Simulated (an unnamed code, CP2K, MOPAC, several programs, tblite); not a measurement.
## What each method gives for AgAuTe4 (P2/c)

AgAuTe4 (started from an entry of an open crystallographic database), relaxed with r2SCAN in the unnamed code, was computed with several methods. Space group P2/c (No. 13), monoclinic; a = 9.002 Å, b = 4.618 Å, c = 10.250 Å, β = 123.9° in the conventional setting, 29.47 Å³ an atom. Ag is surrounded by 4 Te at 2.78–2.94 Å; Te is surrounded by 1 Au at 2.68 Å and 1 Te at 2.81 Å and 1 Ag at 2.94 Å; Te is surrounded by 1 Au at 2.71 Å and 1 Ag at 2.78 Å and 1 Te at 2.81 Å; Au is surrounded by 4 Te at 2.68–2.71 Å. Spin-unpolarised throughout; all numbers are computed.

```xyz
12
Lattice="9.0015 0.0000 0.0684 0.0000 4.6180 0.0000 -5.7817 0.0000 8.4638" Properties=species:S:1:pos:R:3 pbc="T T T"
Ag    3.0553    2.4234    2.1502
Ag    0.1645    2.1946    6.3820
Te    2.2748    0.1763    6.0253
Te   -1.9458    0.1763    6.7388
Te    0.9450    4.4417    2.5069
Te    5.1656    4.4417    1.7934
Te   -3.7810    1.7982    8.1143
Te    4.1099    1.7982    4.6498
Te    7.0008    2.8198    0.4179
Te   -0.8901    2.8198    3.8824
Au    0.0000    0.0000    0.0000
Au   -2.8908    0.0000    4.2319
```

Gaps and times are for a single point on this cell; volume and bulk modulus come from each method's own relaxation or energy curve at fixed shape, which is too stiff where a cell has free coordinates or axes. Times are rough, from shared hosts (Arm Neoverse V2), and each method has its own mesh and cell size. A double dagger marks a value from a curve with shape and coordinates held. PM7 (MOPAC) and PM6 (MOPAC): levels, charges or heat of formation failed a check of plausibility, so no values are given. A star marks a curve whose lowest point is an end point. PM6 (MOPAC), PM7 (MOPAC), GFN1-xTB (tblite) treat a cluster of cells at its zone centre, which samples few k points: where these miss a band edge, the gap comes out too large for that reason alone. Gaps from k meshes are read at a limited set of points (mesh, symmetry points, PBE's band edges), so each method's own least gap may be somewhat smaller. xTB and the PM methods were fitted mostly to molecules, and can miss a solid's gap by electronvolts. Minimal bases can be far off for gaps. d marks a direct gap, i an indirect one (no mark: not told apart), a dash a value that wasn't computed or didn't pass its checks.

```csv
method,kind,gap (eV),own volume (Å³/atom),bulk modulus (GPa),atoms computed,processor time
GFN1-xTB (tblite),tight binding,0.64,26.51*‡,81*‡,48,–
PM7 (MOPAC),semi-empirical,–,–,–,48,–
light PBE (260 eV and a coarse mesh),light plane-wave,overlap 0.15,–,–,12,16 s
PBE/SZV (CP2K),small basis,overlap 0.11,–,–,12,–
PM6 (MOPAC),semi-empirical,–,–,–,48,–
PBE/DZVP (CP2K),small basis,overlap 0.19,30.93‡,52‡,12,–
PBE,semilocal,overlap 0.16,29.51,56‡,12,120 s
r2SCAN,semilocal,overlap 0.05,29.47,60‡,12,3.9 min
```

Volumes against r2SCAN's: PBE +0.1 %.

Runs without a result: GFN2-xTB (tblite) (single point).

With PBE and r2SCAN the bands overlap or touch, or nearly. Semilocal functionals can close a real gap, so this doesn't show a metal; small gaps of other methods may in turn close between the points read or with spin-orbit coupling, and the solid may be a semimetal.

Spin-orbit coupling is left out, which matters wherever the heavy atoms make up the band edges.
